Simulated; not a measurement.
**TiP: relaxation of cell and atoms with r2SCAN**

TiP:

```
Ti P
1.0
     4.23391    0.00000    0.00000
    -2.11696    3.66667    0.00000
     0.00000    0.00000    4.87092
Ti P
2 2
Direct
  0.33333 0.66667 0.25000
  0.66667 0.33333 0.75000
  0.66667 0.33333 0.25000
  0.33333 0.66667 0.75000
```

The cell comes from a database or a generator and needn't be the stable form of this composition.

* Program: an electronic-structure code
* Task: relaxation of cell and atoms
* Functional: r2SCAN
* Potentials or basis: built-in PAW
* Cutoff: 500 eV (not typed: the program's choice for these potentials)
* k mesh: 7 × 7 × 6
* Occupations: fermi-dirac, width 0.05 eV
* Spin: no spin polarisation
* Target pressure: 2 GPa
* Target pressure (GPa): 2

The relaxed volume is 18.45 Å³/atom. The relaxed cell is a = 4.196 Å, b = 4.196 Å, c = 4.839 Å, α = 90.00°, β = 90.00°, γ = 120.00° and the space group after relaxing (to 0.05 Å) is P6_3/mmc (No. 194). The energy change on relaxing (the enthalpy is what falls) is +1.7 meV/atom and the ionic steps are 4. The pressure after relaxing is 2.0 GPa and the band gap on the k mesh is none (metal or under the smearing width).

The path:
```
step  energy change (eV)  largest force (eV/Å)  volume (Å³)
   1              0.0000                0.0000        75.62
   2              0.0053                0.0000        73.86
   3              0.0061                0.0000        73.79
   4              0.0067                0.0000        73.79
```

Final structure:
```xyz
4
Lattice="4.1962 0.0000 0.0000 -2.0981 3.6340 0.0000 0.0000 0.0000 4.8389" Properties=species:S:1:pos:R:3 pbc="T T T"
Ti    0.0000    2.4227    1.2097
Ti    2.0981    1.2113    3.6292
P     2.0981    1.2113    1.2097
P     0.0000    2.4227    3.6292
```

Levels at points of the mesh, in eV from the Fermi level:
```
            k point  band 13  band 14  band 15  band 16  band 17  band 18  band 19  band 20  band 21
 (0.00, 0.00, 0.00)    -3.85    -3.14    -3.14    -0.55    -0.55    -0.11     0.57     1.54     1.54
(0.00, 0.00, -0.50)    -3.81    -3.81    -3.81    -3.81     1.26     1.26     1.26     1.26     2.94
```

It took 11 s on 2 threads of Intel(R) Xeon(R) Platinum 8488C (Sapphire Rapids), on a shared host, peak memory 0.62 GiB.

Caveat: the plane-wave basis is chosen anew once the cell has moved, so the energies of steps on either side of that aren't comparable; the PAW data sets come from PBE, with cores solved anew for the run's functional, which leaves a small shift of forces and pressure.
